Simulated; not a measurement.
# NbRu (Pm-3m): further runs

Aim: see how the results for NbRu move with the level of theory and the settings. Levels: LDA, RPBE. Tasks: single point.

Everything below comes from runs of the program. Logs are shortened: lines on timing, memory, paths and dates and some standing lists are left out, and cuts for length are marked.

## 1. The structure

Symmetry: Pm-3m, No. 221, cubic system. Conventional cell: a = 3.184 Å, b = 3.184 Å, c = 3.184 Å, α = 90.00°, β = 90.00°, γ = 90.00°. Ru (site symmetry m-3m) is surrounded by 8 Nb at 2.76 Å. Around Nb (site symmetry m-3m) lie 8 Ru at 2.76 Å.

## 2. Single point, LDA

Input file input.yaml:

```yaml
crystal:
  lattice:
    - [3.184, 0.0, 0.0]
    - [0.0, 3.184, 0.0]
    - [0.0, 0.0, 3.184]
  atoms:
    - { symbol: Ru, position: [0.5, 0.5, 0.5] }
    - { symbol: Nb, position: [0.0, 0.0, 0.0] }
kpoints:
  mp_grid: { grid: [8, 8, 8] }
scf:
  occupations: { method: gaussian, width: 0.05 }
hamiltonian:
  xc: lda
  pseudopotentials: { kind: all_electron, lapw: { basis_error: 0.001 } }
output:
  forces: true
  stress: true
  eigenvalues: true
```

Potentials or basis: all-electron LAPW, scalar-relativistic.

Started as:

```sh
dft run input.yaml --threads 1 --pin off --max-ram 3072MiB --backend cpu --events-out ev --progress --plain --runs-dir out
```

The program printed:

```text
Warning: RAYON_NUM_THREADS=1 ignored (pool sized by the plan → 1); use --threads N
LAPW: plane waves up to 8.048 Å⁻¹, error target 1.0e-3 eV per atom; small_component_spin mean_spin; Nb in spheres of 1.352 Å, 29 of its electrons in bands, Dirac shells []; Ru in spheres of 1.406 Å, 26 of its electrons in bands, Dirac shells [] (how accurate: hamiltonian.pseudopotentials.lapw.basis_error, Limitations)
Engine: dft, x86_64-unknown-linux-gnu
Pseudopotentials: kind: all_electron
Pseudopotential: Ru, LAPW, valence charge 26, lapw/all_electron/scalar/gaussian/Ru, Koelling and Harmon's equation, gaussian nucleus
Pseudopotential: Nb, LAPW, valence charge 29, lapw/all_electron/scalar/gaussian/Nb, Koelling and Harmon's equation, gaussian nucleus
Functional definition: SPW92
  exchange = slater_x
  correlation = pw_c
Crystal: 2 atoms, lattice volume = 32.279 Å³
Basis set: ecut = 246.8041157617516 eV, 257 PW (Γ), exchange–correlation at level 2
Bands: 33, of which v1, the nominal top of the filled ones, is band 28 counted from 1 (27 counted from 0)
Symmetry: 48 space group operations
Space group: Pm-3m (ITA 221), of the structure as read, at distance tolerance 3.2e-5 Å
k-points: 35 of 512
Non-local potential: Ru, projectors of the file, none
Non-local potential: Nb, projectors of the file, none
Initial density: superposition of atomic densities (chi_scale 0.1, normalization cell, long waves kept (reshape's long-wave potential 0.00 eV rms))
Initial wavefunctions: plane waves of lowest kinetic energy (no species holds an atomic orbital)
Functional: x = slater, c = lda
iter 1 solved again at ethr=1.86e-3 eV; its pass at ethr=1.00e-1 eV (dr2=1.02e0 eV) is discarded
SCF iter   1: F=—  HF=-227012.554726 eV  |F-HF|=—  |Δ(HF+E_count)|=         —  Δρ=5.39e-2  dr2=1.03e0  ethr=1.86e-3  ⟨swp⟩=2.1  Hψ=7192  notcnv=0
preconditioner: auto → Kerker (q_TF=auto, 2.982 Å⁻¹)  [metal: Δε(μ)=0.010 eV  Ē_g=6.249 eV  σ=0.050 eV  W_gap=0.12  n_scr=18 (ndim 8)  ℏωp=23.6 eV  f_vac=0.000  D(μ)=4.79/eV (n_scr^D=80)]
SCF iter   2: F=—  HF=-227011.449447 eV  |F-HF|=—  |Δ(HF+E_count)|=    1.11e0  Δρ=3.94e-2  dr2=9.58e-1  ethr=1.86e-3  ⟨swp⟩=2.0  Hψ=3454  notcnv=0
SCF iter   3: F=—  HF=-227011.797034 eV  |F-HF|=—  |Δ(HF+E_count)|=   3.48e-1  Δρ=5.12e-2  dr2=1.35e0  ethr=1.74e-3  ⟨swp⟩=2.0  Hψ=3185  notcnv=0  recentre
SCF iter   4: F=—  HF=-227011.282584 eV  |F-HF|=—  |Δ(HF+E_count)|=   5.14e-1  Δρ=1.60e-2  dr2=1.42e-1  ethr=1.74e-3  ⟨swp⟩=2.0  Hψ=3185  notcnv=0
iter 5 solved again at ethr=6.03e-6 eV; its pass at ethr=2.59e-4 eV (dr2=3.31e-3 eV) is discarded
SCF iter   5: F=—  HF=-227011.267670 eV  |F-HF|=—  |Δ(HF+E_count)|=         —  Δρ=3.88e-3  dr2=3.31e-3  ethr=6.03e-6  ⟨swp⟩=2.0  Hψ=5843  notcnv=0
the basis was enlarged: its passes take 241.4 KiB over the memory plan, 1 of 1 planned eigensolver slots
SCF iter   6: F=—  HF=-227011.267887 eV  |F-HF|=—  |Δ(HF+E_count)|=   2.16e-4  Δρ=3.01e-3  dr2=6.08e-3  ethr=6.03e-6  ⟨swp⟩=2.0  Hψ=3460  notcnv=0
SCF iter   7: F=—  HF=-227011.267221 eV  |F-HF|=—  |Δ(HF+E_count)|=   6.66e-4  Δρ=1.09e-3  dr2=7.77e-4  ethr=6.03e-6  ⟨swp⟩=2.0  Hψ=3460  notcnv=0
SCF iter   8: F=—  HF=-227011.267098 eV  |F-HF|=—  |Δ(HF+E_count)|=   1.23e-4  Δρ=2.13e-4  dr2=2.43e-5  ethr=1.41e-6  ⟨swp⟩=2.0  Hψ=3460  notcnv=0
SCF iter   9: F=—  HF=-227011.267098 eV  |F-HF|=—  |Δ(HF+E_count)|=   4.88e-8  Δρ=1.74e-4  dr2=1.89e-5  ethr=4.41e-8  ⟨swp⟩=2.0  Hψ=3460  notcnv=0
SCF iter  10: F=—  HF=-227011.267094 eV  |F-HF|=—  |Δ(HF+E_count)|=   3.75e-6  Δρ=1.69e-5  dr2=1.43e-7  ethr=3.44e-8  ⟨swp⟩=2.0  Hψ=3460  notcnv=0
SCF iter  11: F=-227011.267094 eV  HF=-227011.267094 eV  |F-HF|=6.77e-8  |Δ(HF+E_count)|=   5.59e-9  Δρ=7.40e-6  dr2=2.71e-8  ethr=2.59e-10  ⟨swp⟩=2.0  Hψ=3460  notcnv=0
SCF 1 converged in 11 iterations: F = -227011.267094 eV  dr2 = 2.71e-8
SCF converged after 11 iterations
Free energy (F): -227011.267094 eV
Harris-Foulkes:  -227011.267094 eV  (|F-HF|=6.77e-8)
Internal energy: -227011.259799 eV  (E = F + TS)
E sigma→0 (E₀):  -227011.263446 eV
Entropy (-TS):   -0.007296 eV (-3.648 meV/atom)
Fermi energy:    22.360988 eV
--- Per-component energies (eV) ---
  E_band       = -6211.949755
  E_kinetic    = 235437.937848
  E_xc         = -6647.411889
  E_electrostatic = -455801.785758  (all electrons and nuclei)
  E_smearing   = -0.007296  (= −TS)
  E_closure    = 0.000000  (closes the sum)
  E_atoms      = -226989.113989  (free atoms, spherical and without spin; not in F)
  Σ components = -227011.267094   (vs F -227011.267094, Δ=0.00e0)
  Basis errors (estimates in eV, not in F): energy 2.6e-4 per atom: plane waves 2.1e-4 (1.1e-4 summed), levels above the bands 0.0e0, relativity 5.1e-9, radial functions 4.3e-5, core shells 6.4e-7; eigenvalues (radial functions only) 2.0e-6; not estimated: angular momenta, meshes, grids; target (lapw.basis_error) 1.0e-3; muffin-tin radii Nb 1.352 Å, Ru 1.406 Å
--- Forces (eV/Å), atoms counted from 1 ---
  atom   1  Ru    -0.00000000    -0.00000000     0.00000000
  atom   2  Nb    -0.00000000     0.00000000     0.00000000
  max |Σ_I F_I| component: 1.01e-29 eV/Å
--- Stress (GPa, compression-positive) ---
      -14.260038       0.000000       0.000000
        0.000000     -14.260038       0.000000
        0.000000       0.000000     -14.260038
  P = ⅓ Tr σ = -14.2600 GPa (-142.600 kbar)
--- Band table (eV; the first three rows and the last of 35) ---
  k-point 0: bands = ["-320.9938", "-320.9938", "-320.9938", "-247.6758", "-247.6758", "-247.6383", "-247.6383", "-247.6383", "-171.2542", "-171.2542", "-171.2461", "-171.2461", "-171.2461", "-50.5311", "-33.0726", "-20.5630", "-20.5630", "-20.5630", "-9.0012", "-9.0012", "-9.0012", "14.8077", "16.7265", "16.7265", "20.1030", "20.1030", "20.1030", "23.1762", "23.1762", "25.7378", "25.7378", "25.7378", "30.6265"]
  k-point 1: bands = ["-320.9938", "-320.9938", "-320.9938", "-247.6758", "-247.6758", "-247.6383", "-247.6383", "-247.6383", "-171.2542", "-171.2542", "-171.2461", "-171.2461", "-171.2461", "-50.5301", "-33.0691", "-20.5756", "-20.5609", "-20.5609", "-9.0601", "-9.0003", "-9.0003", "15.1355", "16.8905", "16.9866", "20.0824", "20.0824", "20.2134", "22.8174", "23.3072", "24.9436", "24.9436", "25.5189", "29.6936"]
  k-point 2: bands = ["-320.9938", "-320.9938", "-320.9938", "-247.6758", "-247.6758", "-247.6383", "-247.6383", "-247.6383", "-171.2542", "-171.2542", "-171.2461", "-171.2461", "-171.2461", "-50.5276", "-33.0605", "-20.6059", "-20.5557", "-20.5557", "-9.2001", "-8.9982", "-8.9982", "16.0347", "17.3683", "17.6358", "20.0679", "20.0679", "20.5166", "21.9004", "23.5941", "23.6015", "23.6015", "24.9642", "27.8996"]
  k-point 34: bands = ["-320.9938", "-320.9938", "-320.9938", "-247.6758", "-247.6758", "-247.6383", "-247.6383", "-247.6383", "-171.2542", "-171.2542", "-171.2461", "-171.2461", "-171.2461", "-50.5111", "-32.9845", "-20.6409", "-20.6409", "-20.6409", "-9.3158", "-9.3158", "-9.3158", "18.9672", "18.9672", "18.9672", "19.5112", "19.5112", "19.5112", "22.1757", "22.1757", "25.6731", "25.6731", "29.2035", "32.1135"]
```

It took 20 s on 1 thread of Intel Xeon Platinum 8259CL at 2.50GHz (Skylake/Cascade Lake), shared host; peak memory 0.36 GiB.

Results:

| Item | Value |
| --- | --- |
| Free energy | -227011.2671 eV |
| Pressure | -14.3 GPa |
| Band gap on the k mesh | none (metal or under the smearing width) |

## 3. Single point, RPBE

Changes to input.yaml since step 2:

```diff
@@ -13,3 +13,3 @@
 hamiltonian:
-  xc: lda
+  xc: rpbe
   pseudopotentials: { kind: all_electron, lapw: { basis_error: 0.001 } }
```

Potentials or basis: all-electron LAPW, scalar-relativistic.

Started as:

```sh
dft run input.yaml --threads 1 --pin off --max-ram 3072MiB --backend cpu --events-out ev --progress --plain --runs-dir out
```

The program printed:

```text
Warning: RAYON_NUM_THREADS=1 ignored (pool sized by the plan → 1); use --threads N
LAPW: plane waves up to 8.065 Å⁻¹, error target 1.0e-3 eV per atom; small_component_spin mean_spin; Nb in spheres of 1.353 Å, 29 of its electrons in bands, Dirac shells []; Ru in spheres of 1.404 Å, 26 of its electrons in bands, Dirac shells [] (how accurate: hamiltonian.pseudopotentials.lapw.basis_error, Limitations)
Engine: dft, x86_64-unknown-linux-gnu
Pseudopotentials: kind: all_electron
Pseudopotential: Ru, LAPW, valence charge 26, lapw/all_electron/scalar/gaussian/Ru, Koelling and Harmon's equation, gaussian nucleus
Pseudopotential: Nb, LAPW, valence charge 29, lapw/all_electron/scalar/gaussian/Nb, Koelling and Harmon's equation, gaussian nucleus
Functional definition: RPBE
  parameter kappa = 0.804
  parameter beta = 0.06672455060314922
  exchange = rpbe_x(kappa = kappa, mu = beta*pi^2/3)
  correlation = pbe_c(beta = beta)
Crystal: 2 atoms, lattice volume = 32.279 Å³
Basis set: ecut = 247.83090841116734 eV, 257 PW (Γ), exchange–correlation at level 2
[... 37 lines left out ...]
  E_smearing   = -0.006931  (= −TS)
  E_closure    = 0.000000  (closes the sum)
  E_atoms      = -227236.843858  (free atoms, spherical and without spin; not in F)
  Σ components = -227255.426085   (vs F -227255.426085, Δ=0.00e0)
  Basis errors (estimates in eV, not in F): energy 2.5e-4 per atom: plane waves 2.0e-4 (1.0e-4 summed), levels above the bands 0.0e0, relativity 7.5e-8, radial functions 4.8e-5, core shells 5.9e-7; eigenvalues (radial functions only) 2.9e-6; not estimated: angular momenta, meshes, grids; target (lapw.basis_error) 1.0e-3; muffin-tin radii Nb 1.353 Å, Ru 1.404 Å
--- Forces (eV/Å), atoms counted from 1 ---
  atom   1  Ru    -0.00000000     0.00000000     0.00000000
  atom   2  Nb    -0.00000000     0.00000000    -0.00000000
  max |Σ_I F_I| component: 1.34e-29 eV/Å
--- Stress (GPa, compression-positive) ---
        1.249743      -0.000000       0.000000
       -0.000000       1.249743       0.000000
        0.000000       0.000000       1.249743
  P = ⅓ Tr σ = 1.2497 GPa (12.497 kbar)
--- Band table (eV; the first three rows and the last of 35) ---
  k-point 0: bands = ["-321.2681", "-321.2681", "-321.2681", "-247.1540", "-247.1540", "-247.1196", "-247.1196", "-247.1196", "-170.7970", "-170.7970", "-170.7905", "-170.7905", "-170.7905", "-50.3598", "-32.8859", "-20.3313", "-20.3313", "-20.3313", "-8.7641", "-8.7641", "-8.7641", "15.2271", "17.1124", "17.1124", "20.4702", "20.4702", "20.4702", "23.5562", "23.5562", "26.0721", "26.0721", "26.0721", "31.0521"]
  k-point 1: bands = ["-321.2681", "-321.2681", "-321.2681", "-247.1540", "-247.1540", "-247.1196", "-247.1196", "-247.1196", "-170.7970", "-170.7970", "-170.7905", "-170.7905", "-170.7905", "-50.3588", "-32.8824", "-20.3438", "-20.3292", "-20.3292", "-8.8220", "-8.7632", "-8.7632", "15.5532", "17.2765", "17.3708", "20.4485", "20.4485", "20.5790", "23.1985", "23.6866", "25.2931", "25.2931", "25.8582", "30.1264"]
  k-point 2: bands = ["-321.2681", "-321.2681", "-321.2681", "-247.1540", "-247.1540", "-247.1196", "-247.1196", "-247.1196", "-170.7970", "-170.7970", "-170.7905", "-170.7905", "-170.7905", "-50.3564", "-32.8739", "-20.3737", "-20.3242", "-20.3242", "-8.9595", "-8.7610", "-8.7610", "16.4472", "17.7547", "18.0157", "20.4299", "20.4299", "20.8769", "22.2834", "23.9674", "23.9674", "23.9740", "25.3158", "28.3366"]
  k-point 34: bands = ["-321.2681", "-321.2681", "-321.2681", "-247.1540", "-247.1540", "-247.1196", "-247.1196", "-247.1196", "-170.7970", "-170.7970", "-170.7905", "-170.7905", "-170.7905", "-50.3401", "-32.7991", "-20.4081", "-20.4081", "-20.4081", "-9.0731", "-9.0731", "-9.0731", "19.3128", "19.3128", "19.3128", "19.8889", "19.8889", "19.8889", "22.5594", "22.5594", "26.0482", "26.0482", "29.8033", "32.4131"]
```

Wall time 21 s (1 thread of Intel Xeon Platinum 8259CL at 2.50GHz (Skylake/Cascade Lake), shared host); peak memory 0.36 GiB.

What came out:

| Property | Result |
| --- | --- |
| Free energy | -227255.4261 eV |
| Pressure | 1.2 GPa |
| Band gap on the k mesh | none (metal or under the smearing width) |
